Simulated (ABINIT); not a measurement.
Crystal: BeSe.

```
CELL_PARAMETERS angstrom
0.00000 2.53500 2.53500
2.53500 0.00000 2.53500
2.53500 2.53500 0.00000
ATOMIC_POSITIONS crystal
Se 0.75000 0.75000 0.75000
Be 0.00000 0.00000 0.00000
```

Base run:

```yaml
Program: ABINIT 10.8.3 (patched build)
Functional: PBE
Potentials_or_basis: JTH PAW PBE v2.0
Cutoff: 626 eV
k_mesh: 9 × 9 × 9
Occupations: fermi-dirac, width 0.05 eV
Spin: no spin polarisation
```

Its results: band gap on the k mesh 2.61 eV, indirect (least direct gap 4.71 eV); pressure 5.3 GPa.

Problem. The run is repeated on the same cell with these changes: functional from PBE to LDA. What comes out?

Solution. Band gap on the k mesh 2.45 eV, indirect (least direct gap 4.50 eV); pressure 0.7 GPa.

LDA binds more tightly than PBE, so the same cell stands under less pressure.

Caveats: an odd mesh through Γ misses points on the zone boundary, where band edges often lie; the PAW data sets were made with another functional, which shifts forces and pressure a little (some runs).

Wall-clock times with 2 atoms in the input: LDA single point, 11 s; PBE single point, 13 s. They ran on one thread of Arm Neoverse V1. Launch command: `abinit run.abi > log 2>&1`. The times give a sense of scale, and aren't a controlled comparison. The hosts were shared, so the times are rough.
